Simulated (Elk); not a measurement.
# Run record: one pass on a fine k mesh of BaZrO$_{3}$ (Pm-3m)

Computed with TB-mBJ, all-electron APW+lo in Elk 11.2.3 with local patches, scalar-relativistic; not a measurement.

The folder already holds the converged ground state.

The species files are Elk's own with the sphere radii set to Zr 2.14, O 1.48, Ba 2.31 bohr, and with local orbitals added for empty shells (Ba f).

Command line:

```sh
OMP_NUM_THREADS=2 elk
```

Input file:

```
tasks
  1
  120

xctype
  100 208 12

rgkmax
  7.5

gmaxvr
  14.0

lmaxapw
  9

lmaxo
  7

lmaxi
  2

nrmtscf
  1.5

lradstp
  4

nempty
  10

epspot
  0.6

epsengy
  1e-07

maxscl
  1

swidth
  0.001

mixtype
  1

beta0
  0.15

lorbcnd
  .true.

nxlo
  3

sppath
  './'

avec
  7.92048469519 0.00000000000 0.00000000000
  0.00000000000 7.92048469519 0.00000000000
  0.00000000000 0.00000000000 7.92048469519

atoms
  3
  'Ba.in'
  1
  0.000000000000 0.000000000000 0.000000000000   0.000 0.000 0.000
  'Zr.in'
  1
  0.500000000000 0.500000000000 0.500000000000   0.000 0.000 0.000
  'O.in'
  3
  0.000000000000 0.500000000000 0.500000000000   0.000 0.000 0.000
  0.500000000000 0.000000000000 0.500000000000   0.000 0.000 0.000
  0.500000000000 0.500000000000 0.000000000000   0.000 0.000 0.000

ngridk
  6 6 6
```

Output:

```
| Elk code version 11.2.3 |

All units are atomic (Hartree, Bohr, etc.)

| Ground-state run resuming from STATE.OUT |

Lattice vectors :
   7.920484695       0.000000000       0.000000000
   0.000000000       7.920484695       0.000000000
   0.000000000       0.000000000       7.920484695

Reciprocal lattice vectors :
  0.7932829301       0.000000000       0.000000000
   0.000000000      0.7932829301       0.000000000
   0.000000000       0.000000000      0.7932829301

Unit cell volume      :    496.8843031
Brillouin zone volume :   0.4992112085

Muffin-tin inner radius fraction :   0.1000000000E-01

Nuclei treated as point charges

Species : 1 (Ba)
 parameters loaded from : Ba.in
 name : barium
 nuclear charge    :   -56.00000000
 electronic charge :    56.00000000
 atomic mass :    250331.8071
 muffin-tin radius :    2.310000000
 number of radial points in muffin-tin :   1049
 inner part over the whole radius :   0.9796035683E-02
 number on inner part of muffin-tin    :    753
 approximate nuclear radius :   0.9171481901E-04
 number of mesh points to nuclear radius :    401
 atomic positions (lattice), magnetic fields (Cartesian) :
[... 111 lines left out ...]
 electron kinetic            :      12651.168613185
 core electron kinetic       :      12274.528209556
 Coulomb                     :     -24276.691149069
 Coulomb potential           :     -19447.819176353
 nuclear-nuclear             :     -1234.0514601586
 electron-nuclear            :     -26655.091098685
 Hartree                     :      3612.4514097749
 Madelung                    :     -14552.781560892
 xc potential                :     -458.90113961920
 exchange                    :      0.0000000000000
 correlation                 :      0.0000000000000
 electron entropic           :    -0.22144563091851E-11
 total energy                :     -11625.522535884

Density of states at Fermi energy :   0.1000457030E-06
 (states/Hartree/unit cell)

Estimated indirect band gap :   0.1499348359
 from k-point 20 to k-point 1
Estimated direct band gap   :   0.1629603051
 at k-point 1

Charges :
 core                        :    70.00000000
 valence                     :    50.00000000
 interstitial                :    10.04782847
 muffin-tins (core leakage)
  species : 1 (Ba)
   atom 1                    :    52.55734876     (  0.1569470072E-03)
  species : 2 (Zr)
   atom 1                    :    36.70233164     (  0.6734704562E-04)
  species : 3 (O)
   atom 1                    :    6.897497044     ( -0.4974352867E-06)
   atom 2                    :    6.897497044     ( -0.4974352867E-06)
   atom 3                    :    6.897497044     ( -0.4974352867E-06)
 total in muffin-tins        :    109.9521715
 total calculated charge     :    119.9986329
 total charge                :    120.0000000
 error                       :   0.1367126536E-02

Tran-Blaha '09 constant c :    1.367850844

| Self-consistent loop stopped |

Warning : core states of species 1 leak from the muffin-tin :   0.1569470072E-03
```

The tasks finished; they iterate nothing. With maxscl 1, task 1 only solves the bands in the stored potential.

### Levels at named points

Kohn-Sham levels of an insulating crystal at named points of the k mesh, over the valence maximum; gaps are those on the mesh.

```json
{
 "Band gap": "4.08 eV",
 "Direct gap": "4.434 eV",
 "TB-mBJ c": "1.368"
}
```

```tsv
name	valence level (eV)	valence level next (eV)	conduction level (eV)	conduction level next (eV)
Gamma	-0.3544	-0.3544	4.08	4.08
X	-0.6117	-0.6117	4.403	6.275
M	-0.0481	-0.8276	6.277	6.277
R	0	0	6.833	6.833
```

Known limits: no spin-orbit coupling on heavy atoms; TB-mBJ has no energy functional, levels alone carry meaning.

Cost: 9.6 s on 2 threads of Arm Neoverse V2, with other jobs on the host, peak memory 0.21 GiB.
